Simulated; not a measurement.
Debugging an SCF with error handling of LiHF2, space group C2/m (unnamed code through its Python package).

`robust_lihf2.py`:
```python
"""Stop the SCF of LiHF2 from a callback once the residual is small."""

import dft as az


def main() -> None:
    structure = (
        az.Lattice.from_parameters(2.974164, 2.974164, 4.902878, alpha=116.19719, beta=116.19719, gamma=62.139)
        .atom("Li", (0.0, 0.0, 0.0))
        .atom("H", (0.0, 0.0, 0.5))
        .atom("F", (0.209803, 0.209803, 0.750702))
        .atom("F", (0.790197, 0.790197, 0.249298))
    )

    setup = (
        structure
        .kpoints(spacing=0.36)  # sampling of the Brillouin zone
        .basis(510)
        .occupations("Fixed")
        .functional(az.Functional.PBESOL)
    )

    token = az.CancelToken()


    def watch(event):
        if event["event"] == "scf_iter":
            row = event["data"]
            print(f"iteration {row['iter']:2d}  Harris-Foulkes {row['harris_foulkes_ev']:.5f} eV  residual {row['dr2_ev']:.2e} eV")
            if row["dr2_ev"] < 1e-2:
                token.cancel()


    try:
        setup.session().plan().execute(on_event=watch, cancel=token)
        print("finished before the stop was seen")
    except az.CancelledError:
        print("stopped by the token")


if __name__ == "__main__":
    main()
```

Running `python robust_lihf2.py` prints:
```text
Traceback (most recent call last):
  File "robust_lihf2.py", line 42, in <module>
    main()
    ~~~~^^
  File "robust_lihf2.py", line 17, in main
    .kpoints(spacing=0.36)  # sampling of the Brillouin zone
     ^^^^^^^
AttributeError: 'Crystal' object has no attribute 'kpoints'
```

What is wrong, and how is it mended?

The fault: settings are called on the crystal, without .calculation(). The change:

The script, `robust_lihf2.py`:
```python
"""Stop the SCF of LiHF2 from a callback once the residual is small."""

import dft as az


def main() -> None:
    structure = (
        az.Lattice.from_parameters(2.974164, 2.974164, 4.902878, alpha=116.19719, beta=116.19719, gamma=62.139)
        .atom("Li", (0.0, 0.0, 0.0))
        .atom("H", (0.0, 0.0, 0.5))
        .atom("F", (0.209803, 0.209803, 0.750702))
        .atom("F", (0.790197, 0.790197, 0.249298))
    )

    setup = (
        structure.calculation()
        .kpoints(spacing=0.36)  # sampling of the Brillouin zone
        .basis(510)
        .occupations("Fixed")
        .functional(az.Functional.PBESOL)
    )

    token = az.CancelToken()


    def watch(event):
        if event["event"] == "scf_iter":
            row = event["data"]
            print(f"iteration {row['iter']:2d}  Harris-Foulkes {row['harris_foulkes_ev']:.5f} eV  residual {row['dr2_ev']:.2e} eV")
            if row["dr2_ev"] < 1e-2:
                token.cancel()


    try:
        setup.session().plan().execute(on_event=watch, cancel=token)
        print("finished before the stop was seen")
    except az.CancelledError:
        print("stopped by the token")


if __name__ == "__main__":
    main()
```

The mended script runs so:

```console
$ python robust_lihf2.py
iteration  1  Harris-Foulkes -1823.31898 eV  residual 2.71e-02 eV
iteration  2  Harris-Foulkes -1823.31164 eV  residual 2.60e-03 eV
stopped by the token
```

Reading the output:
- Absolute energies stand on the zero of these potentials, so only differences at equal settings mean something. A total without «per atom» is that of the cell as typed.
- The structure comes from a database of computed cells and needn't be a stable or known phase.
- Wall time of the script: 1.4 s on 1 thread of Arm Neoverse V1, on a shared host, peak memory 0.34 GiB.

(Lines on the test bed's own set-up are left out of the output.)
